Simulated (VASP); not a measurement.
# AlP (P6_3mc) in VASP: single point with LDA

Aim: the single point of AlP with LDA.

All numbers are computed with VASP 6.6.1; they aren't measurements. Logs are shortened: lines on timing, memory, paths and dates and some standing lists are left out, and cuts for length are marked.

### 1 The crystal as given

Symmetry: P6_3mc, No. 186, hexagonal system. The conventional cell has a = 3.863 Å, b = 3.863 Å, c = 6.341 Å, α = 90.00°, β = 90.00°, γ = 120.00°. Al (site symmetry 3m) is surrounded by 4 P at 2.37 to 2.38 Å. Around P (site symmetry 3m) lie 4 Al at 2.37 to 2.38 Å.

Measurements of this composition are mostly on another form, of space group No. 216.

### 2 Single point, LDA

Contents of INCAR:

```
  PREC = Accurate
  ENCUT = 520
  EDIFF = 1E-6
  ISMEAR = 0
  SIGMA = 0.1
  LREAL = False
  LASPH = True
  NELM = 100
  ALGO = Normal
  ISIF = 2
  LWAVE = False
  LCHARG = True
  LELF = True
  LVHAR = True
  NBANDS = 16
```

Contents of KPOINTS:

```
Automatic mesh
0
Gamma
  6 6 4
```

Contents of POSCAR:

```
AlP
1.0
    3.8634827889      0.0000000000      0.0000000000
   -1.9317413945      3.3458742423      0.0000000000
    0.0000000000      0.0000000000      6.3414431500
Al P
2 2
Direct
    0.3333333300      0.6666666700      0.0000690000
    0.6666666700      0.3333333300      0.5000690000
    0.3333333300      0.6666666700      0.3749310000
    0.6666666700      0.3333333300      0.8749310000
```

Potentials or basis: VASP PAW LDA potentials, release 64 (Al, P).

On the command line:

```sh
> cat potpaw_LDA.64/Al/POTCAR potpaw_LDA.64/P/POTCAR > POTCAR
> mpirun -np 1 vasp_std > vasp.out
```

OUTCAR:

```text
PREC = Accurate
   ENCUT = 520
   EDIFF = 1E-6
   ISMEAR = 0
   LREAL = False
   LASPH = True
   NELM = 100
   ISIF = 2

 ion  position               nearest neighbor table
   1  0.333  0.667  0.000-   4 2.37   4 2.37   4 2.37   3 2.38
   2  0.667  0.333  0.500-   3 2.37   3 2.37   3 2.37   4 2.38
   3  0.333  0.667  0.375-   2 2.37   2 2.37   2 2.37   1 2.38
   4  0.667  0.333  0.875-   1 2.37   1 2.37   1 2.37   2 2.38

  LATTYP: Found a hexagonal cell.
 ALAT       =     3.8634827889
 C/A-ratio  =     1.6413799405

  Lattice vectors:

 A1 = (   3.8634827889,   0.0000000000,   0.0000000000)
 A2 = (  -1.9317413945,   3.3458742423,   0.0000000000)
 A3 = (   0.0000000000,   0.0000000000,   6.3414431500)

Analysis of symmetry for initial positions (statically):
=====================================================================
 Subroutine PRICEL returns:
 Original cell was already a primitive cell.

 Routine SETGRP: Setting up the symmetry group for a
 hexagonal supercell.

 Subroutine GETGRP returns: Found 12 space group operations
 (whereof  6 operations were pure point group operations)
 out of a pool of 24 trial point group operations.

The static configuration has the point symmetry C_3v.
 The point group associated with its full space group is C_6v.

Analysis of symmetry for dynamics (positions and initial velocities):
=====================================================================
 Subroutine PRICEL returns:
 Original cell was already a primitive cell.

 Routine SETGRP: Setting up the symmetry group for a
 hexagonal supercell.

 Subroutine GETGRP returns: Found 12 space group operations
 (whereof  6 operations were pure point group operations)
 out of a pool of 24 trial point group operations.

The dynamic configuration has the point symmetry C_3v.
 The point group associated with its full space group is C_6v.

 Subroutine INISYM returns: Found 12 space group operations
 (whereof  6 operations are pure point group operations),
 and found     1 'primitive' translations

----------------------------------------------------------------------------------------

                                     Primitive cell

  volume of cell :      81.9741

  direct lattice vectors                    reciprocal lattice vectors
     3.863482789  0.000000000  0.000000000     0.258833818  0.149437774  0.000000000
    -1.931741394  3.345874242  0.000000000     0.000000000  0.298875549  0.000000000
     0.000000000  0.000000000  6.341443150     0.000000000  0.000000000  0.157692812

  length of vectors
     3.863482789  3.863482789  6.341443150     0.298875549  0.298875549  0.157692812

  position of ions in fractional coordinates (direct lattice)
     0.333333330  0.666666670  0.000069000
     0.666666670  0.333333330  0.500069000
     0.333333330  0.666666670  0.374931000
     0.666666670  0.333333330  0.874931000

  ion indices of the primitive-cell ions
   primitive index   ion index
                 1           1
                 2           2
                 3           3
                 4           4

----------------------------------------------------------------------------------------

 KPOINTS: Automatic mesh

Automatic generation of k-mesh.
 Grid dimensions read from file:
 generate k-points for:    6    6    4

 Generating k-lattice:

  Cartesian coordinates                     Fractional coordinates (reciprocal lattice)
     0.043138970  0.024906296  0.000000000     0.166666667  0.000000000  0.000000000
     0.000000000  0.049812591  0.000000000     0.000000000  0.166666667  0.000000000
     0.000000000  0.000000000  0.039423203     0.000000000  0.000000000  0.250000000

  Length of vectors
     0.049812591  0.049812591  0.039423203

  Shift w.r.t. Gamma in fractional coordinates (k-lattice)
     0.000000000  0.000000000  0.000000000

 Subroutine IBZKPT returns following result:
 ===========================================

 Found     21 irreducible k-points:

 Following reciprocal coordinates:
            Coordinates               Weight
  0.000000  0.000000  0.000000      1.000000
  0.166667  0.000000  0.000000      6.000000
  0.333333 -0.000000  0.000000      6.000000
  0.500000 -0.000000  0.000000      3.000000
  0.166667  0.166667  0.000000      6.000000
  0.333333  0.166667  0.000000     12.000000
[... 13 lines left out ...]
  0.333333  0.166667  0.500000     12.000000
  0.333333  0.333333  0.500000      2.000000
   k-points           NKPTS =     21   k-points in BZ     NKDIM =     21   number of bands    NBANDS=     16
   number of dos      NEDOS =    301   number of ions     NIONS =      4
   total plane-waves  NPLWV =  43200
   dimension x,y,z NGX =    30 NGY =   30 NGZ =   48
   dimension x,y,z NGXF=    60 NGYF=   60 NGZF=   96
   ions per type =               2   2
   NGX,Y,Z   is equivalent  to a cutoff of  12.91, 12.91, 12.58 a.u.
   NGXF,Y,Z  is equivalent  to a cutoff of  25.82, 25.82, 25.17 a.u.
 SYSTEM =  unknown system
   PREC   = accura    normal or accurate (medium, high low for compatibility)
   ISTART =      0    job   : 0-new  1-cont  2-samecut
   ICHARG =      2    charge: 1-file 2-atom 10-const
   ISPIN  =      1    spin polarized calculation?
   LNONCOLLINEAR =      F non collinear calculations
   LSORBIT =      F    spin-orbit coupling
   LASPH  =      T    aspherical Exc in radial PAW
   ENCUT  =  520.0 eV  38.22 Ry    6.18 a.u.   7.18  7.18 11.79*2*pi/ulx,y,z
   NELM   =    100;   NELMIN=  2; NELMDL= -5     # of ELM steps
   EDIFF  = 0.1E-05   stopping-criterion for ELM
   LREAL  =      F    real-space projection
   EDIFFG = 0.1E-04   stopping-criterion for IOM
   NSW    =      0    number of steps for IOM
   IBRION =     -1    ionic relax: 0-MD 1-quasi-New 2-CG
   NFREE  =      0    steps in history (QN), initial steepest desc. (CG)
   ISIF   =      2    stress and relaxation
   ISYM   =      2    0-nonsym 1-usesym 2-fastsym
   POTIM  = 0.5000    time-step for ionic-motion
   TEBEG  =    0.0;   TEEND  =   0.0 temperature during run
   PSTRESS=    0.0 pullay stress
   NELECT =      16.0000    total number of electrons
   NUPDOWN=      -1.0000    fix difference up-down
   EMIN   =  10.00;   EMAX   =-10.00  energy-range for DOS
   EFERMI =   0.00;   METHOD = LEGACY
   ISMEAR =     0;   SIGMA  =   0.10  broadening in eV -4-tet -1-fermi 0-gaus
   EFERMI_NEDOS =   21; number of points for ismear=-14 and -15
   IALGO  =     38    algorithm
   IMIX   =      4    mixing-type and parameters
     AMIX     =   0.40;   BMIX     =  1.00
     AMIX_MAG =   1.60;   BMIX_MAG =  1.00
  volume/ion in A,a.u.               =      20.49       138.30
  Fermi-wavevector in a.u.,A,eV,Ry     =   0.949633  1.794547 12.269780  0.901803
  Thomas-Fermi vector in A             =   2.077935
   LORBIT       =      0    0 simple, 1 ext, 2 COOP (PROOUT), +10 PAW based schemes
   GGA     = CA    functional components
   LHFCALC =     F    Hartree Fock is set to
   AEXX    =    0.0000 exact exchange contribution
   IVDW    =     0    specifies the selected vdW correction
   LEPSILON=     F    determine dielectric tensor
   LRPA    =     F    only Hartree local field effects (RPA)
 non-spin polarized calculation
 Gauss-broadening in eV      SIGMA  =   0.10
  energy-cutoff  :      520.00
  volume of cell :       81.97
 maximum number of plane-waves:      2220
 NGX is ok and might be reduce to    30
   NGX = 15   NGY = 15   NGZ = 23

 number of electron      15.9999999 magnetization

 Free energy of the ion-electron system (eV)
  ---------------------------------------------------
  ext. energy  EPLUGINS =         0.00000000
  ---------------------------------------------------
  free energy    TOTEN  =       -22.79349725 eV

  energy without entropy =      -22.79349725  energy(sigma->0) =      -22.79349725

 E-fermi :   4.9193     XC(G=0):  -9.4157

 val. band max:        4.4877875362   @ k =   0.0000   0.0000   0.0000
 cond. band min:       6.2853257207   @ k =   0.5000  -0.0000   0.0000
 fundamental gap:      1.7975381845
 Fermi energy:         4.9193259683

 k-point     1 :       0.0000    0.0000    0.0000
  band No.  band energies     occupation
      1      -7.0900      2.00000
      2      -5.4070      2.00000
      3      -1.1765      2.00000
      4       3.5546      2.00000
      5       3.5546      2.00000
      6       4.3725      2.00000
[... 8 lines left out ...]
     15      10.2026      0.00000
     16      11.6222      0.00000

 k-point     2 :       0.1667    0.0000    0.0000
  band No.  band energies     occupation
      1      -6.8202      2.00000
      2      -5.2085      2.00000
      3      -0.9449      2.00000
      4       2.0256      2.00000
      5       3.0370      2.00000
      6       3.1264      2.00000
[... 8 lines left out ...]
     15      10.6715      0.00000
     16      11.0985      0.00000

 k-point     3 :       0.3333   -0.0000    0.0000
  band No.  band energies     occupation
      1      -6.0936      2.00000
      2      -4.8054      2.00000
      3      -0.6585      2.00000
      4       0.5579      2.00000
      5       1.0553      2.00000
      6       2.5264      2.00000
[... 8 lines left out ...]
     15      11.8884      0.00000
     16      12.7202      0.00000

 k-point     4 :       0.5000   -0.0000    0.0000
  band No.  band energies     occupation
      1      -5.4591      2.00000
      2      -4.7534      2.00000
      3      -0.9389      2.00000
      4      -0.0465      2.00000
      5       0.9396      2.00000
      6       2.2906      2.00000
[... 8 lines left out ...]
     15      11.9145      0.00000
     16      13.6492      0.00000
[... 267 lines left out ...]
 k-point    19 :       0.1667    0.1667    0.5000
  band No.  band energies     occupation
      1      -5.7317      2.00000
      2      -5.7317      2.00000
      3       0.3475      2.00000
      4       0.3475      2.00000
      5       2.5125      2.00000
      6       2.5125      2.00000
[... 8 lines left out ...]
     15      11.2458      0.00000
     16      11.2458      0.00000

 k-point    20 :       0.3333    0.1667    0.5000
  band No.  band energies     occupation
      1      -5.1209      2.00000
      2      -5.1209      2.00000
      3      -0.7167      2.00000
      4      -0.7167      2.00000
      5       1.8281      2.00000
      6       1.8281      2.00000
[... 8 lines left out ...]
     15      12.2768      0.00000
     16      12.2768      0.00000

 k-point    21 :       0.3333    0.3333    0.5000
  band No.  band energies     occupation
      1      -4.8743      2.00000
      2      -4.8743      2.00000
      3      -0.8078      2.00000
      4      -0.8078      2.00000
      5       0.9959      2.00000
      6       0.9959      2.00000
[... 8 lines left out ...]
     15      11.8628      0.00000
     16      11.8628      0.00000

------------------------ aborting loop because EDIFF is reached ----------------------------------------

  FORCE on cell =-STRESS in cart. coord.  units (eV):
  Direction    XX          YY          ZZ          XY          YZ          ZX
  --------------------------------------------------------------------------------------
  -------------------------------------------------------------------------------------
  Total       -0.9157375     -0.9157375     -0.9321849      0.0000000     -0.0000000      0.0000000
  in kB      -17.8980154    -17.8980154    -18.2194788      0.0000000     -0.0000000      0.0000000
  external PRESSURE =     -18.0051698 kB  Pullay stress =       0.0000000 kB

 VOLUME and BASIS-vectors are now :
 -----------------------------------------------------------------------------
  energy-cutoff  :      520.00
  volume of cell :       81.97
      direct lattice vectors                 reciprocal lattice vectors
     3.863482789  0.000000000  0.000000000     0.258833818  0.149437774  0.000000000
    -1.931741394  3.345874242  0.000000000     0.000000000  0.298875549  0.000000000
     0.000000000  0.000000000  6.341443150     0.000000000  0.000000000  0.157692812

 POSITION                                       TOTAL-FORCE (eV/Angst)
 -----------------------------------------------------------------------------------
     -0.00000      2.23058      0.00044         0.000000      0.000000     -0.003554
      1.93174      1.11529      3.17116         0.000000     -0.000000     -0.003554
     -0.00000      2.23058      2.37760        -0.000000      0.000000      0.003554
      1.93174      1.11529      5.54833         0.000000     -0.000000      0.003554
 -----------------------------------------------------------------------------------
    total drift:                               -0.000004      0.000002      0.000015

  FREE ENERGIE OF THE ION-ELECTRON SYSTEM (eV)
  ---------------------------------------------------
  free  energy   TOTEN  =       -22.7934972463 eV

  energy  without entropy=      -22.7934972463  energy(sigma->0) =      -22.79349725
```

It took 33 s on 1 thread of AMD EPYC 7R43 (Zen 3), shared host; peak memory 0.13 GiB.

Results:

* Free energy: -22.7935 eV
* Pressure: -1.8 GPa
* Largest force: 0.004 eV/Å
* Band gap on the k mesh: 1.80 eV, indirect (least direct gap 2.26 eV)

Forces in eV/Å, atoms in the order of the input:
```
Al   0.000  0.000 -0.004
Al   0.000  0.000 -0.004
P    0.000  0.000  0.004
P    0.000  0.000  0.004
```

A k mesh can miss the band edges. LDA gaps usually lie below the measured ones, often by a third to a half.
